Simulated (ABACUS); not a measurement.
# TaAl3 (I4/mmm) in ABACUS: equation of state, part 2 of 2

ABACUS 3.10.1. Earlier steps stand in the parts before.

### 3 Equation of state, PBE, 15.12 Å³/atom (volume scaled by 0.96)

INPUT reads:

```
INPUT_PARAMETERS
suffix              TaAl3
calculation         scf
basis_type          pw
pseudo_dir          ./
symmetry            1
dft_functional      pbe
ecutwfc             58
pseudo_rcut         10
nspin               1
nbands              15
ks_solver           dav
smearing_method     fd
smearing_sigma      0.00367493
scf_thr             1e-08
scf_nmax            100
mixing_type         broyden
mixing_beta         0.7
cal_force           1
cal_stress          1
kpar                4
```

STRU reads:

```
ATOMIC_SPECIES
Ta 180.9479 Ta.upf
Al 26.9815 Al.upf

LATTICE_CONSTANT
1.8897261246

LATTICE_VECTORS
-1.8946427640 1.8946427640 4.2123888714
1.8946427640 -1.8946427640 4.2123888714
1.8946427640 1.8946427640 -4.2123888714

ATOMIC_POSITIONS
Direct

Ta
0.0
1
0.5000000000 0.5000000000 0.0000000000 1 1 1

Al
0.0
3
0.2500000000 0.7500000000 0.5000000000 1 1 1
0.7500000000 0.2500000000 0.5000000000 1 1 1
0.0000000000 0.0000000000 0.0000000000 1 1 1
```

KPT reads:

```
K_POINTS
0
Gamma
10 10 10 0 0 0
```

Potentials or basis: PseudoDojo NC SR 0.4.1 PBE standard, plane waves.

The run is started by

```console
OMP_NUM_THREADS=1 mpirun -np 4 abacus > log
```

Hardware: 4 MPI ranks of Intel Xeon Platinum 8375C at 2.90GHz (Ice Lake), shared host.

The run converged. Its results:

- Free energy: -1961.9412 eV
- Pressure: 7.6 GPa
- Band gap on the k mesh: none (metal or under the smearing width)

Caveat: there are fewer bands than atomic start orbitals, so a level may be missed at k points of high symmetry.

### 4 Equation of state, PBE, 15.44 Å³/atom (volume scaled by 0.98)

INPUT is that of step 3.

STRU, as its differences from that of step 3:

```diff
@@ -8,5 +8,5 @@
 LATTICE_VECTORS
--1.8946427640 1.8946427640 4.2123888714
-1.8946427640 -1.8946427640 4.2123888714
-1.8946427640 1.8946427640 -4.2123888714
+-1.9077096787 1.9077096787 4.2414407472
+1.9077096787 -1.9077096787 4.2414407472
+1.9077096787 1.9077096787 -4.2414407472
```

KPT is that of step 3.

The run is started by

```console
OMP_NUM_THREADS=1 mpirun -np 4 abacus > log
```

Hardware: 4 MPI ranks of Intel Xeon Platinum 8375C at 2.90GHz (Ice Lake), shared host.

Results (log left out):

| Property | Result |
| --- | --- |
| Free energy | -1961.9881 eV |
| Pressure | 4.4 GPa |
| Band gap on the k mesh | none (metal or under the smearing width) |

Caveat: there are fewer bands than atomic start orbitals, so a level may be missed at k points of high symmetry.

### 5 Equation of state, PBE, 15.75 Å³/atom

INPUT is that of step 4.

STRU, as its differences from that of step 4:

```diff
@@ -8,5 +8,5 @@
 LATTICE_VECTORS
--1.9077096787 1.9077096787 4.2414407472
-1.9077096787 -1.9077096787 4.2414407472
-1.9077096787 1.9077096787 -4.2414407472
+-1.9206000000 1.9206000000 4.2701000000
+1.9206000000 -1.9206000000 4.2701000000
+1.9206000000 1.9206000000 -4.2701000000
```

KPT is that of step 4.

The run is started by

```console
OMP_NUM_THREADS=1 mpirun -np 4 abacus > log
```

It converged, with:

```yaml
Free_energy: -1962.0110 eV
Pressure: 1.5 GPa
Band_gap_on_the_k_mesh: none (metal or under the smearing width)
```

Caveat: there are fewer bands than atomic start orbitals, so a level may be missed at k points of high symmetry.

### 6 Equation of state, PBE, 16.07 Å³/atom (volume scaled by 1.02)

INPUT is that of step 5.

STRU, as its differences from that of step 5:

```diff
@@ -8,5 +8,5 @@
 LATTICE_VECTORS
--1.9206000000 1.9206000000 4.2701000000
-1.9206000000 -1.9206000000 4.2701000000
-1.9206000000 1.9206000000 -4.2701000000
+-1.9333195760 1.9333195760 4.2983796321
+1.9333195760 -1.9333195760 4.2983796321
+1.9333195760 1.9333195760 -4.2983796321
```

KPT is that of step 5.

Potentials or basis: PseudoDojo NC SR 0.4.1 PBE standard, plane waves.

The run is started by

```console
OMP_NUM_THREADS=1 mpirun -np 4 abacus > log
```

It converged, with:

* Free energy: -1962.0122 eV
* Pressure: -1.1 GPa
* Band gap on the k mesh: none (metal or under the smearing width)

Caveat: there are fewer bands than atomic start orbitals, so a level may be missed at k points of high symmetry.

### 7 Equation of state, PBE, 16.38 Å³/atom (volume scaled by 1.04)

INPUT is that of step 6.

STRU, as its differences from that of step 6:

```diff
@@ -8,5 +8,5 @@
 LATTICE_VECTORS
--1.9333195760 1.9333195760 4.2983796321
-1.9333195760 -1.9333195760 4.2983796321
-1.9333195760 1.9333195760 -4.2983796321
+-1.9458739510 1.9458739510 4.3262919703
+1.9458739510 -1.9458739510 4.3262919703
+1.9458739510 1.9458739510 -4.3262919703
```

KPT is that of step 6.

The run is started by

```console
OMP_NUM_THREADS=1 mpirun -np 4 abacus > log
```

Results (log left out):

```yaml
Free_energy: -1961.9937 eV
Pressure: -3.5 GPa
Band_gap_on_the_k_mesh: none (metal or under the smearing width)
```

Caveat: there are fewer bands than atomic start orbitals, so a level may be missed at k points of high symmetry.

### 8 Equation of state, PBE, 16.70 Å³/atom (volume scaled by 1.06)

INPUT is that of step 7.

STRU, as its differences from that of step 7:

```diff
@@ -8,5 +8,5 @@
 LATTICE_VECTORS
--1.9458739510 1.9458739510 4.3262919703
-1.9458739510 -1.9458739510 4.3262919703
-1.9458739510 1.9458739510 -4.3262919703
+-1.9582683867 1.9582683867 4.3538487130
+1.9582683867 -1.9582683867 4.3538487130
+1.9582683867 1.9582683867 -4.3538487130
```

KPT is that of step 7.

Potentials or basis: PseudoDojo NC SR 0.4.1 PBE standard, plane waves.

The run is started by

```console
OMP_NUM_THREADS=1 mpirun -np 4 abacus > log
```

running log:

```text
ABACUS v3.10.1

               Atomic-orbital Based Ab-initio Computation at UStc

 ------------------------------------------------------------------------------------

 READING GENERAL INFORMATION
                           global_out_dir = OUT.TaAl3/
                           global_in_card = INPUT
                               pseudo_dir = ./
                              orbital_dir =
                                    DSIZE = 4
                                    GSIZE = 1

 READING UNITCELL INFORMATION
                                    ntype = 2
                  lattice constant (Bohr) = 1.88973
              lattice constant (Angstrom) = 1

 READING ATOM TYPE 1
                               atom label = Ta
                      L=0, number of zeta = 1
[... 468 lines left out ...]
      11        10.6772     0.00798569
      12        12.4532    1.67510e-15
      13        12.5124    5.12104e-16
      14        13.4099    8.20217e-24
      15        13.8883    5.73513e-28

[... levels at 20 further k points ...]

------------------------------------------------------------------------------------------
 TOTAL-FORCE (eV/Angstrom)
------------------------------------------------------------------------------------------
                       Ta1         0.0000000000         0.0000000000         0.0000000000
                       Al1         0.0000000000         0.0000000000         0.0000000000
                       Al2         0.0000000000         0.0000000000         0.0000000000
                       Al3         0.0000000000         0.0000000000         0.0000000000
------------------------------------------------------------------------------------------

----------------------------------------------------------------
 TOTAL-STRESS (KBAR)
----------------------------------------------------------------
       -56.2103255253         0.0000000000         0.0000000000
         0.0000000000       -56.2103255253        -0.0000000000
        -0.0000000000        -0.0000000000       -57.4108810910
----------------------------------------------------------------
 TOTAL-PRESSURE: -56.610511 KBAR

 --------------------------------------------
 !FINAL_ETOT_IS -1961.9575261114980549 eV
 --------------------------------------------
```

stdout:

```text
ABACUS v3.10.1

               Atomic-orbital Based Ab-initio Computation at UStc

%%%%%%%%%%%%%%%%%%%%%%%%%%%%%%%%%%%%%%%%%%%%%%%%%%%%%%%%%%%%%%%%%%%%%%%%%%%%%%%%%%%%%%%%%%%%%%%%%%%%%%%%%
 Warning: the number of valence electrons in pseudopotential > 5 for Ta: [Xe] 4f14 5d3 6s2
[... 34 lines left out ...]
 TOTAL-STRESS (KBAR)
----------------------------------------------------------------
       -56.2103255253         0.0000000000         0.0000000000
         0.0000000000       -56.2103255253        -0.0000000000
        -0.0000000000        -0.0000000000       -57.4108810910
----------------------------------------------------------------
 TOTAL-PRESSURE: -56.610511 KBAR
```

Hardware: 4 MPI ranks of Intel Xeon Platinum 8375C at 2.90GHz (Ice Lake), shared host.

Results:

* Free energy: -1961.9575 eV
* Pressure: -5.7 GPa
* Band gap on the k mesh: none (metal or under the smearing width)

Caveat: there are fewer bands than atomic start orbitals, so a level may be missed at k points of high symmetry.

### 9 Equation of state, PBE

Potentials or basis: PseudoDojo NC SR 0.4.1 PBE standard, plane waves.

No new run: the results of the series are fitted here.

Results:

- Equilibrium volume: 15.93 Å³/atom
- Bulk modulus at fixed shape and positions: 132 GPa
- Pressure derivative of the bulk modulus: 4.0

Energy against volume, from the lowest point:
```
volume (Å³/atom)  energy (meV/atom)
          14.806              36.10
          15.121              17.75
          15.436               6.02
          15.751               0.30
          16.066               0.00
          16.381               4.61
          16.696              13.67
```

Caveat: the cell was scaled at fixed shape and fractional positions, which overstates the stiffness of a crystal with free parameters, most of all of layers and chains. Spin-orbit coupling is left out, which matters for the levels of Ta.
